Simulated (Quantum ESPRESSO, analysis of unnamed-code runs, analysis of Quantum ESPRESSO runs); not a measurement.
# Na-H pair in ZnO: local vibrational mode against experiment (Quantum ESPRESSO)

Subject: Na-H pair in ZnO. Wanted: its local vibrational mode, in one set-up (LDA, GBRV 1.5 LDA, 72-site cell, LDA lattice, k: the zone centre alone). The model is a cell of 72 host atoms with Na put on another atom's site and H put in between. The frequencies come from force constants among the defect atom and its neighbours, with the masses of the isotopes named. A local or semilocal functional is the cheapest first rung.

What was measured. O-H stretch, 1H: 3304 cm⁻¹ at 9 K, by FTIR absorption (“Critical increase in Na-doping facilitates acceptor band movements that yields ~180 meV shallow hole conduction in ZnO bulk crystals”, 2017, pmc:5341155). The runs below try to reproduce this.

Main program and level: Quantum ESPRESSO 7.5; Quantum ESPRESSO plane-wave DFT, LDA, GBRV 1.5 LDA potentials; relaxation of all atoms of a defect supercell.

## 1. The structure

The cell holds 73 atoms: 35 Zn, 36 O, 1 Na and 1 H. Cell: a = 9.568 Å, b = 9.568 Å, c = 10.313 Å, α = 90.0°, β = 90.0°, γ = 120.0°. It derives from ZnO (space group P6_3mc). Nearest the centre at fractional (0.556, 0.444, 0.642): O39 at 0.48 Å, Na38 at 1.47 Å, H73 at 1.48 Å, Zn61 at 2.15 Å, Zn29 at 2.15 Å, Zn37 at 2.16 Å, O36 at 2.77 Å, O28 at 2.78 Å.

The host's primitive cell comes from a first run (Quantum ESPRESSO plane-wave DFT, LDA, GBRV 1.5 LDA potentials; relaxation of cell and atoms of a defect-free cell): vectors of 3.189, 3.189 and 5.156 Å. That is 11.36 Å³ an atom, 4.6 % under the diffraction cell's volume. The supercell is built on it.

## 2. Relaxation, charge 0

Every later number rests on the structure around the defect, so the atoms are relaxed at the host's lattice first.

pw.in reads:

```
&CONTROL
  calculation = 'relax'
  prefix = 'pwscf'
  outdir = './tmp'
  pseudo_dir = './pseudo'
  tprnfor = .true.
  disk_io = 'low'
  nstep = 70
  forc_conv_thr = 0.00039
  etot_conv_thr = 0.0001
/
&SYSTEM
  ibrav = 0
  nat = 73
  ntyp = 4
  ecutwfc = 45
  ecutrho = 360
  nbnd = 467
  occupations = 'smearing'
  smearing = 'fd'
  degauss = 0.00073499
  nosym = .true.
/
&ELECTRONS
  conv_thr = 7d-08
  electron_maxstep = 100
  mixing_beta = 0.5
/
&IONS
  ion_dynamics = 'bfgs'
/
ATOMIC_SPECIES
Zn    65.3800 zn_lda_v1.uspp.F.UPF
O     15.9990 o_lda_v1.2.uspp.F.UPF
Na    22.9898 na_lda_v1.5.uspp.F.UPF
H      1.0080 h_lda_v1.4.uspp.F.UPF
CELL_PARAMETERS angstrom
   9.5683404584    0.0000000000    0.0000000000
  -4.7841702292    8.2864259925    0.0000000000
   0.0000000000    0.0000000000   10.3127043002
ATOMIC_POSITIONS crystal
Zn     0.1127745306    0.2215693114    0.2504256316
Zn     0.2210235552    0.1120748950    0.0010021746
O      0.2219619902    0.1093180170    0.1905134358
O      0.1108523941    0.2233531184    0.4408904607
Zn     0.1109951328    0.2201921749    0.7507837625
Zn     0.2234751869    0.1130198651    0.4989935694
O      0.2230061988    0.1108750073    0.6876181189
O      0.1118856667    0.2245152999    0.9388601992
Zn     0.1120836028    0.5574139589    0.2513845206
Zn     0.2210133718    0.4431757103   -0.0014135972
O      0.2216731648    0.4447615263    0.1875503029
O      0.1132529809    0.5570861474    0.4401429490
Zn     0.1097243820    0.5532734350    0.7495589865
Zn     0.2205149814    0.4439424582    0.4988162446
O      0.2235971014    0.4468210949    0.6890669861
O      0.1088833320    0.5551494844    0.9397115510
Zn     0.1115588522    0.8872146451    0.2494196053
Zn     0.2232692066    0.7799069482   -0.0007654673
O      0.2235064796    0.7801066846    0.1888603651
O      0.1118557076    0.8872908110    0.4396042242
Zn     0.1131071850    0.8903915303    0.7491631003
Zn     0.2215729691    0.7755375531    0.4995732296
O      0.2230869686    0.7775794484    0.6910707160
O      0.1095354619    0.8867073403    0.9400544266
Zn     0.4450626394    0.2205108616    0.2501596334
Zn     0.5554857945    0.1091575815    0.0009151754
O      0.5544252962    0.1106331501    0.1876456233
O      0.4428029731    0.2215378483    0.4407734241
Zn     0.4456668044    0.2217124510    0.7488382492
Zn     0.5537974330    0.1092250363    0.5010924260
O      0.5547459496    0.1110613275    0.6875602235
O      0.4462095444    0.2228213784    0.9380609670
Zn     0.4423928359    0.5534335835    0.2500520165
Zn     0.5535290667    0.4439716217    0.0010741467
O      0.5534611058    0.4443307673    0.1889346463
O      0.4456919880    0.5549934228    0.4406004881
Zn     0.4420572688    0.5545401701    0.7503812307
Na     0.5552207310    0.4424729676    0.4992059389
O      0.5542576084    0.4453160608    0.6885308686
O      0.4443568216    0.5551648519    0.9374461131
Zn     0.4458006991    0.8911657540    0.2495368253
Zn     0.5556099025    0.7760350660    0.0011785402
O      0.5578184321    0.7784925815    0.1888044571
O      0.4441465468    0.8899585020    0.4377998651
Zn     0.4424823817    0.8889520538    0.7507282146
Zn     0.5552796140    0.7779910798    0.4982488499
O      0.5577201459    0.7780435909    0.6897599166
O      0.4423613907    0.8868063908    0.9395208787
Zn     0.7775244789    0.2207916595    0.2516497409
Zn     0.8893446808    0.1127970847    0.0014881716
O      0.8907052029    0.1133908310    0.1894655343
O      0.7790903807    0.2225368636    0.4377609634
Zn     0.7765563633    0.2212833549    0.7517924705
Zn     0.8899613522    0.1099850788    0.4993478024
O      0.8871267870    0.1088422722    0.6896710150
O      0.7769076057    0.2202095076    0.9404201218
Zn     0.7763299889    0.5561670066    0.2492135039
Zn     0.8886139540    0.4424951464   -0.0007937447
O      0.8896649508    0.4462055398    0.1880346751
O      0.7782637267    0.5547010792    0.4377535878
Zn     0.7763980595    0.5534981247    0.7511079493
Zn     0.8873700636    0.4453090430    0.5001837078
O      0.8892880271    0.4433190610    0.6878920059
O      0.7771143676    0.5533865472    0.9401129107
Zn     0.7785811187    0.8897311874    0.2519302189
Zn     0.8890977003    0.7798518207    0.0007748548
O      0.8900161189    0.7766438458    0.1900355422
O      0.7777135179    0.8908910804    0.4397998142
Zn     0.7774369330    0.8886986143    0.7520675535
Zn     0.8898224516    0.7777579169    0.5018781945
O      0.8908461822    0.7799680862    0.6892029296
O      0.7772504552    0.8866636749    0.9398761953
H      0.5541869261    0.4445823855    0.7858481215
K_POINTS gamma
```

Started as:

```sh
> OMP_NUM_THREADS=1 mpirun -n 4 pw.x -in pw.in > pw.out
```

The log of the run:

```text
This program is part of the open-source Quantum ESPRESSO suite
     for quantum simulation of materials; please cite
         "P. Giannozzi et al., J. Phys.:Condens. Matter 21 395502 (2009);
         "P. Giannozzi et al., J. Phys.:Condens. Matter 29 465901 (2017);
         "P. Giannozzi et al., J. Chem. Phys. 152 154105 (2020);
          URL
     in publications or presentations arising from this work. More details at

     gamma-point specific algorithms are used

     Subspace diagonalization in iterative solution of the eigenvalue problem:
     one sub-group per band group will be used
     scalapack distributed-memory algorithm (size of sub-group:  2*  2 procs)

     --------------------
     sticks:   dense  smooth     PW     G-vecs:    dense   smooth      PW
     Min        2026    1013    253               159125    56283    7049
     Max        2037    1016    258               159130    56288    7050
     Sum        8125    4057   1027               636513   225143   28199

     Using Slab Decomposition

     bravais-lattice index     =            0
     lattice parameter (alat)  =      18.0815  a.u.
     unit-cell volume          =    5517.8900 (a.u.)^3
     number of atoms/cell      =           73
     number of atomic types    =            4
     number of electrons       =       926.00
     number of Kohn-Sham states=          467
     kinetic-energy cutoff     =      45.0000  Ry
     charge density cutoff     =     360.0000  Ry
     scf convergence threshold =      7.0E-08
     mixing beta               =       0.5000
     number of iterations used =            8  plain     mixing
     energy convergence thresh.=      1.0E-04
     force convergence thresh. =      3.9E-04
     Exchange-correlation=  SLA  PZ   NOGX NOGC
                           (   1   1   0   0   0   0   0)
     nstep                     =           70

     celldm(1)=  18.081543  celldm(2)=   0.000000  celldm(3)=   0.000000
     celldm(4)=   0.000000  celldm(5)=   0.000000  celldm(6)=   0.000000

     crystal axes: (cart. coord. in units of alat)
               a(1) = (   1.000000   0.000000   0.000000 )
               a(2) = (  -0.500000   0.866025   0.000000 )
               a(3) = (   0.000000   0.000000   1.077794 )

     reciprocal axes: (cart. coord. in units 2 pi/alat)
               b(1) = (  1.000000  0.577350 -0.000000 )
               b(2) = (  0.000000  1.154701  0.000000 )
               b(3) = (  0.000000 -0.000000  0.927821 )

     PseudoPot. # 1 for Zn read from file:
     zn_lda_v1.uspp.F.UPF
     Pseudo is Ultrasoft, Zval = 20.0
     Generated by new atomic code, or converted to UPF format
     Using radial grid of  943 points,  6 beta functions with:
                l(1) =   0
                l(2) =   0
                l(3) =   1
                l(4) =   1
                l(5) =   2
                l(6) =   2
     Q(r) pseudized with  8 coefficients,  rinner =    1.100   1.100   1.100
                                                       1.100   1.100

     PseudoPot. # 2 for O  read from file:
     o_lda_v1.2.uspp.F.UPF
     Pseudo is Ultrasoft + core correction, Zval =  6.0
     Generated by new atomic code, or converted to UPF format
     Using radial grid of  737 points,  5 beta functions with:
                l(1) =   0
                l(2) =   0
                l(3) =   1
                l(4) =   1
                l(5) =   2
     Q(r) pseudized with  8 coefficients,  rinner =    0.900   0.900   0.900
                                                       0.900   0.900

     PseudoPot. # 3 for Na read from file:
     na_lda_v1.5.uspp.F.UPF
     Pseudo is Ultrasoft, Zval =  9.0
     Generated by new atomic code, or converted to UPF format
     Using radial grid of  819 points,  5 beta functions with:
                l(1) =   0
                l(2) =   0
                l(3) =   1
                l(4) =   1
                l(5) =   2
     Q(r) pseudized with  8 coefficients,  rinner =    1.250   1.250   1.250
                                                       1.250   1.250

     PseudoPot. # 4 for H  read from file:
     h_lda_v1.4.uspp.F.UPF
     Pseudo is Ultrasoft, Zval =  1.0
     Generated by new atomic code, or converted to UPF format
     Using radial grid of  615 points,  2 beta functions with:
                l(1) =   0
                l(2) =   0
     Q(r) pseudized with  8 coefficients,  rinner =    0.700

     atomic species   valence    mass     pseudopotential
     Zn               20.00    65.38000     Zn( 1.00)
     O                 6.00    15.99900     O ( 1.00)
     Na                9.00    22.98980     Na( 1.00)
     H                 1.00     1.00800     H ( 1.00)

     No symmetry found

   Cartesian axes

     site n.     atom                  positions (alat units)
         1        Zn     tau(   1) = (   0.0019899   0.1918847   0.2699074  )
         2        Zn     tau(   2) = (   0.1649861   0.0970597   0.0010801  )
         3        O      tau(   3) = (   0.1673030   0.0946722   0.2053343  )
         4        O      tau(   4) = (  -0.0008242   0.1934295   0.4751893  )
         5        Zn     tau(   5) = (   0.0008990   0.1906920   0.8091906  )
         6        Zn     tau(   6) = (   0.1669653   0.0978781   0.5378125  )
         7        O      tau(   7) = (   0.1675687   0.0960206   0.7411110  )
         8        O      tau(   8) = (  -0.0003720   0.1944360   1.0118983  )
         9        Zn     tau(   9) = (  -0.1666234   0.4827347   0.2709408  )
        10        Zn     tau(  10) = (  -0.0005745   0.3838014  -0.0015236  )
        11        O      tau(  11) = (  -0.0007076   0.3851748   0.2021407  )
        12        O      tau(  12) = (  -0.1652901   0.4824508   0.4743836  )
        13        Zn     tau(  13) = (  -0.1669123   0.4791489   0.8078705  )
        14        Zn     tau(  14) = (  -0.0014562   0.3844655   0.5376214  )
        15        O      tau(  15) = (   0.0001866   0.3869584   0.7426726  )
        16        O      tau(  16) = (  -0.1686914   0.4807736   1.0128159  )
        17        Zn     tau(  17) = (  -0.3320485   0.7683504   0.2688231  )
        18        Zn     tau(  18) = (  -0.1666843   0.6754192  -0.0008250  )
        19        O      tau(  19) = (  -0.1665469   0.6755922   0.2035527  )
        20        O      tau(  20) = (  -0.3317897   0.7684164   0.4738030  )
        21        Zn     tau(  21) = (  -0.3320886   0.7711017   0.8074438  )
        22        Zn     tau(  22) = (  -0.1661958   0.6716352   0.5384373  )
        23        O      tau(  23) = (  -0.1657028   0.6734036   0.7448322  )
[...]
atom    6 type  1   force =     0.00006959   -0.00000464   -0.00000164
     atom    7 type  2   force =     0.00015706    0.00008899    0.00011227
     atom    8 type  2   force =     0.00022757    0.00009404   -0.00011098
     atom    9 type  1   force =    -0.00000391   -0.00005290    0.00000321
     atom   10 type  1   force =     0.00001289    0.00007973    0.00004531
     atom   11 type  2   force =     0.00006678   -0.00000386   -0.00000906
     atom   12 type  2   force =     0.00002374    0.00008316    0.00000222
     atom   13 type  1   force =     0.00003743    0.00001986    0.00008933
     atom   14 type  1   force =     0.00013743    0.00012098   -0.00005436
     atom   15 type  2   force =     0.00016604    0.00006524    0.00012760
     atom   16 type  2   force =     0.00001995   -0.00024277   -0.00002118
[...]
Total force =     0.001445     Total SCF correction =     0.000055
     Energy error            =      5.3E-06 Ry
     Gradient error          =      4.2E-04 Ry/Bohr

     number of scf cycles    =  24
     number of bfgs steps    =  23

     energy             old  =  -17404.3860714238 Ry
     energy             new  =  -17404.3860766977 Ry

     CASE: energy            _new < energy            _old

     new trust radius        =       0.0013979026 bohr
     new conv_thr            =       0.0000000007 Ry

ATOMIC_POSITIONS (crystal)
Zn               0.1115038720        0.2222817349        0.2485198507
Zn               0.2216368897        0.1105903005       -0.0003172613
O                0.2219311997        0.1109379705        0.1867671320
O                0.1097178293        0.2212933249        0.4372550421
Zn               0.1090872077        0.2209769557        0.7499100919
Zn               0.2205821368        0.1099599845        0.4962248173
O                0.2187689202        0.1099610023        0.6869839251
O                0.1108763698        0.2218685632        0.9379488024
Zn               0.1109703565        0.5552537313        0.2490832350
Zn               0.2217081137        0.4438974751       -0.0003647815
O                0.2219077162        0.4440383828        0.1867191814
O                0.1110151963        0.5554886784        0.4369429120
Zn               0.1111120407        0.5560890871        0.7480014293
Zn               0.2203066663        0.4435215533        0.4960986323
O                0.2183112477        0.4416317839        0.6868620945
O                0.1111452039        0.5555542941        0.9366069922
[...]
NEW-OLD atomic charge density approx. for the potential

     Check: negative core charge=   -0.000002

     Self-consistent Calculation

     iteration #  1     ecut=    45.00 Ry     beta= 0.50
     Davidson diagonalization with overlap
     ethr =  1.00E-06,  avg # of iterations =  3.0

     Threshold (ethr) on eigenvalues was too large:
     Diagonalizing with lowered threshold

     Davidson diagonalization with overlap
     ethr =  7.95E-11,  avg # of iterations =  5.0

     total energy              =  -17404.38608002 Ry
     estimated scf accuracy    <       0.00000113 Ry

     iteration #  2     ecut=    45.00 Ry     beta= 0.50
     Davidson diagonalization with overlap
     ethr =  1.22E-10,  avg # of iterations =  3.0

     total energy              =  -17404.38608016 Ry
     estimated scf accuracy    <       0.00000020 Ry

     iteration #  3     ecut=    45.00 Ry     beta= 0.50
     Davidson diagonalization with overlap
     ethr =  2.18E-11,  avg # of iterations =  3.0

     total energy              =  -17404.38608024 Ry
     estimated scf accuracy    <       0.00000005 Ry

     iteration #  4     ecut=    45.00 Ry     beta= 0.50
     Davidson diagonalization with overlap
     ethr =  5.47E-12,  avg # of iterations =  3.0

     total energy              =  -17404.38608025 Ry
     estimated scf accuracy    <          3.4E-09 Ry

     iteration #  5     ecut=    45.00 Ry     beta= 0.50
     Davidson diagonalization with overlap
     ethr =  3.68E-13,  avg # of iterations =  3.0

     total energy              =  -17404.38608025 Ry
     estimated scf accuracy    <          7.4E-10 Ry

     iteration #  6     ecut=    45.00 Ry     beta= 0.50
     Davidson diagonalization with overlap
     ethr =  1.00E-13,  avg # of iterations =  3.0

     End of self-consistent calculation

          k = 0.0000 0.0000 0.0000 ( 14100 PWs)   bands (ev):

  -114.1128-114.1026-114.1001-114.0684-113.7660-113.7651-113.7640-113.6805
  -113.6802-113.6787-113.6778-113.6777-113.6771-113.6760-113.6753-113.6748
  -113.6554-113.6468-113.5568-113.5568-113.5560-113.5348-113.5345-113.5339
  -113.5294-113.4880-113.4167-113.4157-113.4154-113.3716-113.3713-113.3704
  -113.3702-113.3701-113.3697 -68.8374 -68.8262 -68.8234 -68.7500 -68.7399
[...]
6.7727   6.8390   6.9258   6.9675   6.9682   7.0025   7.0421   7.0429
     7.0438   7.0685   7.0693   7.1154   7.3160   7.3163   7.4207   7.5261
     7.5269   7.5679   7.5698   7.5762   7.5769   7.5803   7.5957   7.6202
     7.6205   7.6684   7.6697   7.6928   7.6961   7.7440   7.7628   7.7630
     7.7955   7.7993   7.7997   7.8252   7.8257   7.8305   7.8936   7.9757
     7.9769   7.9772   8.1339   8.1561   8.1571   8.2157   8.2159   8.2775
     8.3513   8.3537   8.4686   8.4690   8.4808   8.5404   8.5406   8.6658
     8.6659   8.6799   8.8031   8.8034   9.0219   9.2157   9.2158   9.9432
    12.5560  12.6610  13.3246

     the Fermi energy is     9.6852 ev

!    total energy              =  -17404.38608025 Ry
     estimated scf accuracy    <          7.8E-11 Ry
     smearing contrib. (-TS)   =      -0.00000000 Ry
     internal energy E=F+TS    =  -17404.38608025 Ry

     The total energy is F=E-TS. E is the sum of the following terms:
     one-electron contribution =  -14078.63537795 Ry
     hartree contribution      =    7431.17179773 Ry
     xc contribution           =   -1732.57661572 Ry
     ewald contribution        =   -9024.34588430 Ry

     convergence has been achieved in   6 iterations

     Forces acting on atoms (cartesian axes, Ry/au):

[...]
atom   66 type  1   force =     0.00002164   -0.00000546    0.00007381
     atom   67 type  2   force =    -0.00001970    0.00001476    0.00000777
     atom   68 type  2   force =    -0.00000280    0.00000572    0.00003772
     atom   69 type  1   force =    -0.00003235    0.00003263    0.00007638
     atom   70 type  1   force =    -0.00008851   -0.00011777   -0.00003056
     atom   71 type  2   force =     0.00001994   -0.00013643    0.00009097
     atom   72 type  2   force =     0.00001372   -0.00014074   -0.00006567
     atom   73 type  4   force =     0.00003283   -0.00000587    0.00024810

     Total force =     0.001176     Total SCF correction =     0.000044
     Energy error            =      3.6E-06 Ry
     Gradient error          =      2.7E-04 Ry/Bohr

     bfgs converged in  25 scf cycles and  24 bfgs steps
     (criteria: energy <  1.0E-04 Ry, force <  3.9E-04 Ry/Bohr)

     End of BFGS Geometry Optimization

     Final energy             =  -17404.3860802478 Ry

     File ./tmp/pwscf.bfgs deleted, as requested
Begin final coordinates

ATOMIC_POSITIONS (crystal)
[...]
Zn               0.8890384867        0.7780123658       -0.0003230634
O                0.8889655485        0.7779400168        0.1867736674
O                0.7786053117        0.8901811304        0.4372903748
Zn               0.7788044051        0.8906596649        0.7498408524
Zn               0.8899416152        0.7792659149        0.4962045519
O                0.8897006766        0.7808614687        0.6869634612
O                0.7778282716        0.8888160002        0.9378928578
H                0.5542069957        0.4448352477        0.8223142910
End final coordinates

=------------------------------------------------------------------------------=
   JOB DONE.
=------------------------------------------------------------------------------=
```

Elapsed: 37 min, on 4 MPI ranks of Arm Neoverse V1, shared host; peak memory 2.1 GiB.

(Continued in part 2 of 2.)

[Logs are printed without paths, hosts, clocks, repeated set-up lines and the standing remarks that a program may print on its own settings, such as how far it seeks lower states.]

[Hosts, paths, dates, database ids (printed as entryN), source tags and the programs' standing remarks are cut or masked in the printed files.]

[For some hosts the program warned that the k-mesh of the response run may be too coarse for force constants and the static dielectric constant; such warnings are not shown here.]
